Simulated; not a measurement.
## Li₂ZrN₂ (P-3m1) at 2 levels of theory

One geometry, relaxed with PBE; plane waves with PAW potentials, scalar-relativistic. No spin polarisation. Gaps are the least over mesh and band path; pressure is positive in compression.

```
Li Zr N
1.0
     3.28633    0.00000    0.00000
    -1.64316    2.84604    0.00000
     0.00000    0.00000    5.46754
Li Zr N
2 1 2
Direct
  0.66667 0.33333 0.38222
  0.33333 0.66667 0.61778
  0.00000 0.00000 0.00000
  0.66667 0.33333 0.77734
  0.33333 0.66667 0.22266
```

| level | cutoff (eV) | k mesh | gap (eV) | pressure (GPa) |
| --- | --- | --- | --- | --- |
| PBE | 420 | 12×12×6 | 1.71 | 0.0 |

Q: What comes out on the same cell with r2SCAN?

A:
| level | cutoff (eV) | k mesh | gap (eV) | pressure (GPa) |
| --- | --- | --- | --- | --- |
| r2SCAN | 500 | 12×12×6 | 2.09 | -1.7 |

It was relaxed from a Materials Project cell.

Timing: 3 of the runs behind this (inputs of 5 atoms) took 1.9 to 2.6 min of wall time each, on one thread of Intel Xeon at 2.5 GHz (Skylake/Cascade Lake). The hosts were shared, and the program was a development build.
